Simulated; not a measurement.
# VN: what changed settings do, part 2 of 2

The task: vary one input for VN at random, run each variation, and where one fails, undo its changes one group at a time.

DFT PBE, scalar-relativistic, plane waves, PAW for the reference; the trials change it, as their inputs show. The steps go on from the part before.

These settings were drawn at random to show what each does; none of the numbers is a converged property of the crystal.

The input of step 2, to which the differences refer:

```yaml
crystal:
  lattice:
    - [0.0, 2.062465, 2.062465]
    - [2.062465, 0.0, 2.062465]
    - [2.062465, 2.062465, 0.0]
  atoms:
    - { symbol: V, position: [0.0, 0.0, 0.0], spin: 2.0 }
    - { symbol: "N", position: [0.5, 0.5, 0.5] }
basis:
  ecutwfc: 420
kpoints:
  mp_grid: { grid: [6, 6, 6] }
hamiltonian:
  xc: pbe
scf:
  occupations: { method: gaussian, width: 0.1 }
  lower_state_search: "off"
output:
  forces: true
  stress: true
  eigenvalues: true
  populations: true
magnetization:
  spin_polarized: true
```

## 6. Trial 3

input.yaml, as its differences from that of step 2:

```diff
@@ -6,6 +6,6 @@
   atoms:
-    - { symbol: V, position: [0.0, 0.0, 0.0], spin: 2.0 }
+    - { symbol: V, position: [0.0, 0.0, 0.0], spin: 0.3 }
     - { symbol: "N", position: [0.5, 0.5, 0.5] }
 basis:
-  ecutwfc: 420
+  ecutwfc: 650
 kpoints:
@@ -15,3 +15,3 @@
 scf:
-  occupations: { method: gaussian, width: 0.1 }
+  occupations: { method: gaussian, width: 0.26 }
   lower_state_search: "off"
```

Run with:

```bash
> dft run input.yaml --threads 1 --pin off --max-ram 1331MiB --backend cpu --events-out ev --progress --plain --runs-dir out
```

Standard output, shortened:

```text
Warning: RAYON_NUM_THREADS=1 ignored (pool sized by the plan → 1); use --threads N
[...]
Pseudopotentials: kind: paw
Pseudopotential: V, paw, valence charge 13, recommended cutoff 420 eV (normal), V.paw
Pseudopotential: N, paw, valence charge 5, recommended cutoff 420 eV (normal), N.paw
Functional definition: PBE
[...]
Crystal: 2 atoms, lattice volume = 17.546 Å³
Basis set: ecut = 650 eV, 645 PW (Γ), exchange–correlation on 50×50×50 points (8 copies of the dense FFT grid, shifted against one another)
Bands: 14, of which v1, the nominal top of the filled ones, is band 9 counted from 1 (8 counted from 0)
Symmetry: 48 space group operations
Space group: Fm-3m (ITA 225), of the structure as read, at distance tolerance 2.6e-5 Å
Magnetic group: BNS 225.116 (UNI 1618), of the structure as read, at distance tolerance 2.6e-5 Å
k-points: 16 of 216
[...]
Starting moments: Σ|m| = 0.3 μB on 1 of 2 sites
[...]
Per-site moments (μB) at R_I (Å): [(0.27102205938807195, 0.8507668125000001), (-0.0035839321742707118, 0.8507668125000001)]
Free energy (F): -3298.360953 eV
[...]
E sigma→0 (E₀):  -3298.325289 eV
Entropy (-TS):   -0.071328 eV (-35.664 meV/atom)
Fermi energy:    18.440597 eV
[...]
--- Forces (eV/Å), atoms counted from 1 ---
  atom   1  V     -0.00000000     0.00000000    -0.00000000
  atom   2  N      0.00000000    -0.00000000    -0.00000000
[...]
--- Stress (GPa, compression-positive) ---
       -0.378512      -0.000000      -0.000000
       -0.000000      -0.378512       0.000000
       -0.000000      -0.000000      -0.378512
  P = ⅓ Tr σ = -0.3785 GPa (-3.785 kbar)
--- Band table (eV; the first three rows and the last of 32) ---
  k-point 0 ↑: bands = ["-47.1170", "-20.7513", "-20.7513", "-20.7513", "0.4407", "16.1819", "16.1819", "16.1819", "16.7524", "16.7524", "16.7524", "17.8771", "17.8771", "24.2762"]
[...]
--- Löwdin populations: 2 sites ---
  site symbol       q [e]    m [muB]
     0      V     12.1200     0.3400
     1      N      5.8029    -0.0089
  spilling = 0.004283 (of n_electrons = 18.000000)
```

It took 6.1 s on 1 thread of an x86-64 CPU, shared host; peak memory 0.3 GiB.

The run converges in 21 SCF iterations on 16 irreducible k-points: energy 2.95 meV per atom below the reference, pressure -0.38 GPa, no gap on the mesh, cell moment 0.33 μB.

## 7. Trial 4

input.yaml, as its differences from that of step 2:

```diff
@@ -2,7 +2,7 @@
   lattice:
-    - [0.0, 2.062465, 2.062465]
-    - [2.062465, 0.0, 2.062465]
-    - [2.062465, 2.062465, 0.0]
+    - [0.0, 2.1670682223, 2.1670682223]
+    - [2.1670682223, 0.0, 2.1670682223]
+    - [2.1670682223, 2.1670682223, 0.0]
   atoms:
-    - { symbol: V, position: [0.0, 0.0, 0.0], spin: 2.0 }
+    - { symbol: V, position: [0.0, 0.0, 0.0], spin: 0.3 }
     - { symbol: "N", position: [0.5, 0.5, 0.5] }
```

Run with:

```bash
> dft run input.yaml --threads 1 --pin off --max-ram 1331MiB --backend cpu --events-out ev --progress --plain --runs-dir out
```

Standard output, shortened:

```text
Warning: RAYON_NUM_THREADS=1 ignored (pool sized by the plan → 1); use --threads N
[...]
Pseudopotentials: kind: paw
Pseudopotential: V, paw, valence charge 13, recommended cutoff 420 eV (normal), V.paw
Pseudopotential: N, paw, valence charge 5, recommended cutoff 420 eV (normal), N.paw
Functional definition: PBE
[...]
Crystal: 2 atoms, lattice volume = 20.354 Å³
Basis set: ecut = 420 eV, 411 PW (Γ), exchange–correlation on 48×48×48 points (8 copies of the dense FFT grid, shifted against one another)
Bands: 14, of which v1, the nominal top of the filled ones, is band 9 counted from 1 (8 counted from 0)
Symmetry: 48 space group operations
Space group: Fm-3m (ITA 225), of the structure as read, at distance tolerance 2.7e-5 Å
Magnetic group: BNS 225.116 (UNI 1618), of the structure as read, at distance tolerance 2.7e-5 Å
k-points: 16 of 216
[...]
Starting moments: Σ|m| = 0.3 μB on 1 of 2 sites
[...]
Per-site moments (μB) at R_I (Å): [(0.6413112502666152, 0.89391564169875), (-0.030459147677229265, 0.89391564169875)]
Free energy (F): -3297.993009 eV
[...]
E sigma→0 (E₀):  -3297.987342 eV
Entropy (-TS):   -0.011335 eV (-5.668 meV/atom)
Fermi energy:    15.333529 eV
[...]
--- Forces (eV/Å), atoms counted from 1 ---
  atom   1  V     -0.00000000     0.00000000     0.00000000
  atom   2  N      0.00000000    -0.00000000    -0.00000000
[...]
--- Stress (GPa, compression-positive) ---
      -32.599205      -0.000000      -0.000000
       -0.000000     -32.599205       0.000000
        0.000000       0.000000     -32.599205
  P = ⅓ Tr σ = -32.5992 GPa (-325.992 kbar)
--- Band table (eV; the first three rows and the last of 32) ---
  k-point 0 ↑: bands = ["-50.3154", "-24.0076", "-24.0076", "-24.0076", "-1.4309", "13.4987", "13.4987", "13.4987", "13.8619", "13.8619", "13.8619", "14.8241", "14.8241", "19.6648"]
[...]
--- Löwdin populations: 2 sites ---
  site symbol       q [e]    m [muB]
     0      V     12.0573     0.7893
     1      N      5.8634    -0.0461
  spilling = 0.004407 (of n_electrons = 18.000000)
```

Wall time 4.8 s (1 thread of an x86-64 CPU, shared host); peak memory 0.29 GiB.

The run converges in 21 SCF iterations on 16 irreducible k-points: energy 166 meV per atom above the reference, pressure -32.60 GPa, no gap on the mesh, cell moment 0.74 μB.

## 8. Trial 5

input.yaml, as its differences from that of step 2:

```diff
@@ -6,3 +6,3 @@
   atoms:
-    - { symbol: V, position: [0.0, 0.0, 0.0], spin: 2.0 }
+    - { symbol: V, position: [0.0, 0.0, 0.0], spin: 0.3 }
     - { symbol: "N", position: [0.5, 0.5, 0.5] }
@@ -14,4 +14,5 @@
   xc: pbe
+  dispersion: d3bj
 scf:
-  occupations: { method: gaussian, width: 0.1 }
+  occupations: { method: cold, width: 0.038 }
   lower_state_search: "off"
```

Run with:

```bash
> dft run input.yaml --threads 1 --pin off --max-ram 1331MiB --backend cpu --events-out ev --progress --plain --runs-dir out
```

Standard output, shortened:

```text
Warning: RAYON_NUM_THREADS=1 ignored (pool sized by the plan → 1); use --threads N
[...]
Pseudopotentials: kind: paw
Pseudopotential: V, paw, valence charge 13, recommended cutoff 420 eV (normal), V.paw
Pseudopotential: N, paw, valence charge 5, recommended cutoff 420 eV (normal), N.paw
Functional definition: PBE
[...]
Crystal: 2 atoms, lattice volume = 17.546 Å³
Basis set: ecut = 420 eV, 331 PW (Γ), exchange–correlation on 40×40×40 points (8 copies of the dense FFT grid, shifted against one another)
Bands: 14, of which v1, the nominal top of the filled ones, is band 9 counted from 1 (8 counted from 0)
Symmetry: 48 space group operations
Space group: Fm-3m (ITA 225), of the structure as read, at distance tolerance 2.6e-5 Å
Magnetic group: BNS 225.116 (UNI 1618), of the structure as read, at distance tolerance 2.6e-5 Å
k-points: 16 of 216
[...]
Starting moments: Σ|m| = 0.3 μB on 1 of 2 sites
[...]
Per-site moments (μB) at R_I (Å): [(0.26508614515155104, 0.8507668125000001), (-0.012022933765244577, 0.8507668125000001)]
Free energy (F): -3299.236535 eV
[...]
E sigma→0 (E₀):  -3299.236330 eV
Entropy (-TS):   -0.000614 eV (-0.307 meV/atom)
Fermi energy:    18.486304 eV
[...]
--- Forces (eV/Å), atoms counted from 1 ---
  atom   1  V     -0.00000000    -0.00000000    -0.00000000
  atom   2  N      0.00000000     0.00000000    -0.00000000
[...]
--- Stress (GPa, compression-positive) ---
       -9.589549       0.000000      -0.000000
        0.000000      -9.589549      -0.000000
       -0.000000      -0.000000      -9.589549
  P = ⅓ Tr σ = -9.5895 GPa (-95.895 kbar)
--- Band table (eV; the first three rows and the last of 32) ---
  k-point 0 ↑: bands = ["-47.1103", "-20.7453", "-20.7453", "-20.7453", "0.4402", "16.1809", "16.1809", "16.1809", "16.7520", "16.7520", "16.7520", "17.8894", "17.8894", "24.2752"]
[...]
--- Löwdin populations: 2 sites ---
  site symbol       q [e]    m [muB]
     0      V     12.1222     0.3324
     1      N      5.8009    -0.0180
  spilling = 0.004269 (of n_electrons = 18.000000)
```

Run time: 3.2 s. Hardware: 1 thread of an x86-64 CPU, shared host; peak memory 0.28 GiB.

The run converges in 12 SCF iterations on 16 irreducible k-points: pressure -9.59 GPa, no gap on the mesh, cell moment 0.31 μB. It warns that the state wasn't tested for a lower one.

## 9. Trial 6

input.yaml, as its differences from that of step 2:

```diff
@@ -6,3 +6,3 @@
   atoms:
-    - { symbol: V, position: [0.0, 0.0, 0.0], spin: 2.0 }
+    - { symbol: V, position: [0.0, 0.0, 0.0], spin: 0.3 }
     - { symbol: "N", position: [0.5, 0.5, 0.5] }
@@ -17,2 +17,3 @@
   lower_state_search: "off"
+  max_iter: 75
 output:
@@ -24 +25,2 @@
   spin_polarized: true
+accuracy: best
```

Run with:

```bash
> dft run input.yaml --threads 1 --pin off --max-ram 1331MiB --backend cpu --events-out ev --progress --plain --runs-dir out
```

Standard output:

```text
Error: YAML parse error: error: line 26 column 1: unknown variant `best`, expected one of low, medium, high
  --> <input>:26:1
   |
24 | magnetization:
25 |   spin_polarized: true
26 | accuracy: best
   | ^ unknown variant `best`, expected one of low, medium, high
```

Run time: 0.04 s. Hardware: 1 thread, shared host; peak memory 0.05 GiB.

The program refuses the input.

With the grid and accuracy keys set back no drawn change is left, and the reference run shows that this converges.

## 10. The trials side by side

The summary covers parts 1 to 2.

| trial | keys drawn | first outcome | set back | last run, energy against the reference (per atom) | its CPU time |
| --- | --- | --- | --- | --- | --- |
| 1 | the Hubbard term, the wavefunction cutoff, the k-points, the mixing, the density cutoff, the solver, the spin settings, the functional | refused | the mixing | n/a | 5.8 s |
| 2 | the charge, the grid and accuracy keys | converged | none | n/a | 3 s |
| 3 | the wavefunction cutoff, the occupations | converged | none | -2.95 meV | 5.4 s |
| 4 | the structure | converged | none | 166 meV | 4.2 s |
| 5 | the dispersion correction, the occupations | converged | none | n/a | 2.8 s |
| 6 | the grid and accuracy keys | refused | the grid and accuracy keys | n/a | under 0.1 s |

Of the 6 drawn inputs in this table 4 converged at once. Energies (at zero smearing) are compared only where functional, U, dispersion, potentials, charge, fields and number of atoms are the reference's. Settings here are deliberately varied, not converged.
